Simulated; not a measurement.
Runs of the program on SiO2. The structure is trigonal, space group P3_221 (No. 154). The conventional cell has a = 4.917 Å, b = 4.917 Å, c = 5.432 Å, α = 90.00°, β = 90.00°, γ = 120.00°. Around Si (site symmetry 2) lie 4 O at 1.61 to 1.62 Å. Around O (site symmetry 1) lie 2 Si at 1.61 to 1.62 Å. The cell comes from a database or a generator and needn't be the stable form of this composition.

```csv
level,cutoff (eV),gap on the mesh (eV),pressure (GPa),relaxed volume (Å³/atom),largest force (eV/Å)
r2SCAN,500,6.59,0.0,12.64,0.01
BLYP,420,5.60,0.0,13.88,-
RPBE,420,(a),0.0,(b),0.01
PBE,420,5.68,0.0,13.36,-
PBEsol,420,(c),0.0,12.82,-
```

Alike in all rows: task relaxation of cell and atoms; potentials or basis built-in PAW; no spin polarisation; cell relaxed; k mesh 6 × 6 × 5; smearing fermi-dirac 0.05 eV.

Problem. Estimate the missing entries.

Solution. (a) 5.71; (b) 13.96; (c) 5.72.

Caveats: odd divisions of the mesh miss points on the zone boundary, where band edges often lie, so the gap on the mesh can be too wide; the plane-wave basis is chosen anew once the cell has moved, so the energies of steps on either side of that aren't comparable; the PAW data sets come from PBE, with cores solved anew for the run's functional, which leaves a small shift of forces and pressure (some runs).

A k mesh can miss the band edges.

Wall times with 9 atoms in the input: PBEsol cell relaxation, 21 s; r2SCAN cell relaxation, 25 s; RPBE cell relaxation, 32 s; PBE cell relaxation, 34 s; BLYP cell relaxation, 41 s. They ran on 4 threads of Arm Neoverse V1. Each time covers all that its run computed. The hosts were shared, and the program was a development build.
